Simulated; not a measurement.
Input, command and steps of a relaxation.

```yaml
crystal:
  lattice:
    - [2.5884572522, 0.0, 0.0]
    - [0.0, 2.5884572522, 0.0]
    - [0.0, 0.0, 3.2787500317]
  atoms:
    - { symbol: Zn, position: [0.5, 0.5, 0.5] }
    - { symbol: Ni, position: [0.0, 0.0, 0.0] }
basis:
  ecutwfc: 420
kpoints:
  mp_grid: { grid: [20, 20, 16] }
hamiltonian:
  xc: pbesol
scf:
  occupations: { method: gaussian, width: 0.1 }
output:
  forces: true
  stress: true
  eigenvalues: true
  write_density: true
  write_potential: true
  elf: true
  volumetric_format: npy
relax:
  adjacent_minimum: "off"
  f_tol: 0.008
  max_steps: 40
  cell: { stress_tol: 0.015, fix: [a, b, gamma] }
```

```bash
dft run input.yaml --threads 1 --pin off --max-ram 2560MiB --backend cpu --events-out ev --progress --plain --runs-dir out
```

Computed with DFT PBEsol, scalar-relativistic, plane waves, PAW.

Of 6 frames 6 are shown, positions in Å and forces in eV/Å; the SCF threshold varies from step to step. Steps run on the plane waves of an earlier cell, with a Pulay correction in the pressure. The basis is chosen afresh for the last frame, the zero of the energies, and at times for earlier ones too; energy and pressure step there, also at an unchanged geometry. Spin polarisation was left out; whether the Ni atoms would carry moments isn't shown by this run.

```xyz
2
Lattice="2.5885 0.0000 0.0000 0.0000 2.5885 0.0000 0.0000 0.0000 3.2788" Properties=species:S:1:pos:R:3:forces:R:3 pbc="T T T" step=1 free_energy_over_end_meV_per_atom=6.31 pressure_GPa=8.32
Zn    1.2942    1.2942    1.6394    0.0000    0.0000    0.0000
Ni    0.0000    0.0000    0.0000    0.0000    0.0000    0.0000
2
Lattice="2.5885 0.0000 0.0000 0.0000 2.5885 0.0000 0.0000 0.0000 3.3130" Properties=species:S:1:pos:R:3:forces:R:3 pbc="T T T" step=2 free_energy_over_end_meV_per_atom=2.62 pressure_GPa=6.21
Zn    1.2942    1.2942    1.6565    0.0000    0.0000    0.0000
Ni    0.0000    0.0000    0.0000    0.0000    0.0000    0.0000
2
Lattice="2.5885 0.0000 0.0000 0.0000 2.5885 0.0000 0.0000 0.0000 3.3690" Properties=species:S:1:pos:R:3:forces:R:3 pbc="T T T" step=3 free_energy_over_end_meV_per_atom=0.25 pressure_GPa=3.02
Zn    1.2942    1.2942    1.6845    0.0000    0.0000    0.0000
Ni    0.0000    0.0000    0.0000    0.0000    0.0000    0.0000
2
Lattice="2.5885 0.0000 0.0000 0.0000 2.5885 0.0000 0.0000 0.0000 3.3738" Properties=species:S:1:pos:R:3:forces:R:3 pbc="T T T" step=4 free_energy_over_end_meV_per_atom=0.25 pressure_GPa=2.76
Zn    1.2942    1.2942    1.6869    0.0000    0.0000    0.0000
Ni    0.0000    0.0000    0.0000    0.0000    0.0000    0.0000
2
Lattice="2.5885 0.0000 0.0000 0.0000 2.5885 0.0000 0.0000 0.0000 3.3740" Properties=species:S:1:pos:R:3:forces:R:3 pbc="T T T" step=5 free_energy_over_end_meV_per_atom=0.25 pressure_GPa=2.74
Zn    1.2942    1.2942    1.6870    0.0000    0.0000    0.0000
Ni    0.0000    0.0000    0.0000    0.0000    0.0000    0.0000
2
Lattice="2.5885 0.0000 0.0000 0.0000 2.5885 0.0000 0.0000 0.0000 3.3740" Properties=species:S:1:pos:R:3:forces:R:3 pbc="T T T" step=6 free_energy_over_end_meV_per_atom=0.00 pressure_GPa=2.74
Zn    1.2942    1.2942    1.6870    0.0000    0.0000    0.0000
Ni    0.0000    0.0000    0.0000    0.0000    0.0000    0.0000
```

It took 79 s on 1 thread of Arm Neoverse V2, with other jobs on the host, peak memory 0.53 GiB.